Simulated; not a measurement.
Runs of the program on MnSb. Symmetry: P6_3/mmc, No. 194, hexagonal system. Conventional cell: a = 4.150 Å, b = 4.150 Å, c = 5.780 Å, α = 90.00°, β = 90.00°, γ = 120.00°. Sb (site symmetry -6m2) is surrounded by 6 Mn at 2.80 Å. Mn (site symmetry -3m) is surrounded by 6 Sb at 2.80 Å and 2 Mn at 2.89 Å.

```tsv
level	cutoff (eV)	pressure (GPa)	moment (μB)
LDA	223	(c)	6.51
PBEsol	223	-7.1	(b)
r2SCAN	222	0.4	7.48
PBE	222	-3.2	(a)
```

Alike in all rows: task band structure; potentials or basis all-electron LAPW, scalar-relativistic; spin collinear, ferromagnetic start; cell as given; k mesh 7 × 7 × 5; smearing fermi-dirac 0.05 eV; basis error allowed 0.002 eV/atom.

Question: Estimate the missing entries.

Answer: (a) 6.71; (b) 6.70; (c) -10.6.

Caveats: only a ferromagnetic start was run, and an antiferromagnetic order may lie lower in energy.

Timing: 4 timed runs behind this (inputs of 4 atoms) took 26 to 36 s of wall time each, on 4 threads of Arm Neoverse V2. The hosts were shared, so the times are rough. The program was a development build.
